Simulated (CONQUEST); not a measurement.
**CdO under changes of volume**

One of the cells (16.468 Å³/atom); the others are scaled copies at fixed shape and fractional positions:

```
Cd O
1.0
     3.64389    0.00000    0.00000
     0.00000    5.72849    0.00000
     0.00000    0.00000    6.31141
Cd O
4 4
Direct
  0.00000 0.99866 0.66667
  0.50000 0.99866 0.16667
  0.00000 0.49866 0.33333
  0.50000 0.49866 0.83333
  0.00000 0.38624 0.66667
  0.50000 0.38624 0.16667
  0.00000 0.88624 0.33333
  0.50000 0.88624 0.83333
```

Measurements of this composition are mostly on another form, of space group No. 225.

* Program: CONQUEST 1.3
* Functional: PBEsol
* Potentials or basis: PseudoDojo NC PBEsol, DZP, grid of 40 × 60 × 72 points
* k mesh: 7 × 5 × 4
* Occupations: fermi-dirac, width 0.05 eV
* Spin: no spin polarisation

```csv
volume (Å³/atom),energy over the lowest point (meV/atom),pressure (GPa)
15.480,17.07,6.5
15.809,?,?
16.139,0.98,1.6
16.468,0.00,-0.6
16.797,3.37,-2.5
17.127,10.13,-4.1
17.456,19.95,-5.5
```

**Question.** What does the run at 15.809 Å³/atom give?

**Answer.** Energy over the lowest point 6.36 meV/atom; pressure 3.9 GPa.

Worked out: A Birch-Murnaghan fit of order 3 (a polynomial in V^(-2/3)) to the other rows has its minimum at 16.36 Å³/atom with B0 = V·E''(V) = 102 GPa and B' = 5.6 at fixed shape and positions, which overstates the stiffness. It gives 6.37 meV/atom at 15.809 Å³/atom, against the run's 6.36, and -dE/dV = 3.9 GPa, against 3.9.

Energies are extrapolated to zero smearing.

Caveats: the real-space grid is too coarse here: the forces don't sum to zero and aren't listed, and the energy moves when atoms move against the grid; the basis of atomic orbitals isn't converged, which shifts pressures, moduli and gaps.

Time and hardware: 7 timed runs behind this (PBEsol equation of state) needed 81 to 88 s of wall time each (median 85 s), on one thread of Intel Xeon Platinum 8488C (Sapphire Rapids). Launch command: `OMP_NUM_THREADS=1 Conquest`. The hosts were shared with other jobs, which can slow a run.
